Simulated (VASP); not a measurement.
A calculation with VASP 6.6.1 of SnS2 (Berndtite-2T) (native input, structure from a POSCAR):

File INCAR:

```
PREC     = Accurate       # precision mode
ENCUT    = 520            # plane-wave cutoff, eV
EDIFF    = 1E-6           # SCF threshold, eV
ISMEAR   = 0              # smearing method
SIGMA    = 0.05           # smearing width, eV
LREAL    = False          # projectors in reciprocal space
LASPH    = True           # aspherical terms in the spheres
NELM     = 60             # most SCF steps
ALGO     = Normal         # electronic algorithm
ISIF     = 2              # what is computed and relaxed
LWAVE    = False          # write WAVECAR
LCHARG   = False          # write CHGCAR
GGA      = PE             # functional
```

KPOINTS

```
Automatic mesh
0
Gamma
  8 8 5
```

File POSCAR:

```
SnS2
1.0
    3.6390000000      0.0000000000      0.0000000000
   -1.8195000000      3.1514664444      0.0000000000
    0.0000000000      0.0000000000      5.8680000000
Sn S
1 2
Cartesian
    0.0000000000      0.0000000000      0.0000000000
    1.8195000002      1.0504888147      4.4010000000
   -0.0000000002      2.1009776297      1.4670000000
```

Potentials or basis: VASP PAW PBE potentials, release 64 (Sn_d, S).

Run with:

```bash
$ cat potpaw_PBE.64/Sn_d/POTCAR potpaw_PBE.64/S/POTCAR > POTCAR
$ mpirun -np 1 vasp_std > vasp.out
```

Question: Write the same calculation in another form: ASE script, structure from a P1 CIF.

Answer: As run:

Contents of run.py:

```python
from ase.calculators.vasp import Vasp
from ase.dft.bandgap import bandgap
from ase.io import read

atoms = read('SnS2.cif')
calc = Vasp(
    directory='calc',
    xc='pbe',
    pp='PBE',
    setups='materialsproject',
    prec='Accurate',
    encut=520,
    ediff=1e-06,
    ismear=0,
    sigma=0.05,
    lreal=False,
    lasph=True,
    nelm=60,
    algo='Normal',
    isif=2,
    lwave=False,
    lcharg=True,
    lelf=True,
    lvhar=True,
    kpts=[8, 8, 5],
    gamma=True,
)
atoms.calc = calc

print('energy (eV):', atoms.get_potential_energy())
print('free energy (eV):', atoms.get_potential_energy(force_consistent=True))
print('forces (eV/A):')
print(atoms.get_forces())
print('stress (eV/A^3, Voigt):', atoms.get_stress())
print('Fermi level (eV):', calc.get_fermi_level())
gap, top, bottom = bandgap(calc)
print('band gap (eV):', gap, 'from (spin, k, band)', top, 'to', bottom)
```

File SnS2.cif:

```cif
data_SnS2
_cell_length_a 3.63900000
_cell_length_b 3.63900000
_cell_length_c 5.86800000
_cell_angle_alpha 90.00000000
_cell_angle_beta 90.00000000
_cell_angle_gamma 120.00000000
_space_group_name_H-M_alt 'P1'
_space_group_name_Hall 'P 1'
_space_group_IT_number 1
loop_
_space_group_symop_operation_xyz
'x,y,z'
loop_
_atom_site_label
_atom_site_type_symbol
_atom_site_symmetry_multiplicity
_atom_site_Wyckoff_symbol
_atom_site_fract_x
_atom_site_fract_y
_atom_site_fract_z
_atom_site_occupancy
Sn1 Sn 1 a 0.0000000000 0.0000000000 0.0000000000 1
S1 S 1 a 0.6666666667 0.3333333333 0.7500000000 1
S2 S 1 a 0.3333333333 0.6666666667 0.2500000000 1
```

Potentials or basis: VASP PAW PBE potentials, release 64 (Sn_d, S).

Launch:

```bash
$ python run.py
```

Both were run:

|  | native input, structure from a POSCAR | ASE script, structure from a P1 CIF |
| --- | --- | --- |
| Pressure | 4.2 GPa | 4.2 GPa |
| Largest force | 0.241 eV/Å | 0.241 eV/Å |
| Band gap on the k mesh | 1.48 eV, indirect (least direct gap 1.95 eV) | 1.48 eV, indirect (least direct gap 1.95 eV) |

Keys that steer only the numerical path or the files written may differ.

Caveat: spin-orbit coupling is left out, which moves the levels of the heavy elements; an odd mesh through Γ misses points on the zone boundary, where band edges often lie; this functional lacks dispersion, which binds the layers, so the pressure and a relaxed spacing across them are unreliable.

Of two timed runs behind this (PBE single point; inputs of 3 atoms), the shorter took 45 s of wall time and the longer 49 s, on one MPI rank of Intel Xeon Platinum 8559C (Emerald Rapids). The hosts were shared with other jobs, which can slow a run.
